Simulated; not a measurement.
## Fe: checking an input

We look at Fe: an experimental structure (space group Im-3m), with 1 atom per cell. Source: COD entry 9013477; it may be a high-temperature, high-pressure or metastable form.

Theory: DFT, PBE, PAW, plane waves, scalar-relativistic.

```yaml
crystal:
  lattice:
    - [-1.445, 1.445, 1.445]
    - [1.445, -1.445, 1.445]
    - [1.445, 1.445, -1.445]
  atoms:
    - { symbol: Fe, position: [0.0, 0.0, 0.0], spin: 4.0 }
magnetization:
  spin_polarized: true
hamiltonian:
  xc: pbe
  pseudopotentials: { kind: paw }
basis:
  ecutwfc: 420
kpoints:
  mp_grid: { grid: [14, 14, 14] }
scf:
  occupations: { method: fermi_dirac, width: 0.1 }
  lower_state_search: "off"
  n_extra_bands: 0
  max_iter: 50
output:
  forces: true
  stress: true
```

With one magnetic atom in the cell its copies can only be parallel; orders in a larger cell may lie lower. Only one magnetic start was run, with no search, so the state need not be the lowest.

Command:
```sh
dft run input.yaml --threads 2 --pin off --max-ram 5120MiB --backend cpu --events-out ev --progress --plain --runs-dir out
```

Machine: 2 threads of Intel(R) Xeon(R) Platinum 8488C (Sapphire Rapids), on a shared host.

**Question.** Does the program run this input?

**Answer.** No, it refuses it: inconsistent input (scf.n_extra_bands): n_bands = 8 cannot host the net starting moment |Σ_I m_I| = 4.0000 μB: with N_el = 16 the majority spin channel must hold (N_el + |M|)/2 = 10.0000 electrons at no more than one per band — at least 10 bands (8 bands cap the reachable moment at 2·n_bands − N_el = 0.0000 μB) [...]

**Question.** What has to change?

**Answer.** The setting at fault is “0 bands beyond the filled ones”: with Fermi–Dirac smearing of 0.1 eV and the automatic number of bands the same cell converges in 8 iterations, spin-polarised, site moments Fe1 2.33 μB, total 2.28 μB per cell, no gap on the k-mesh.
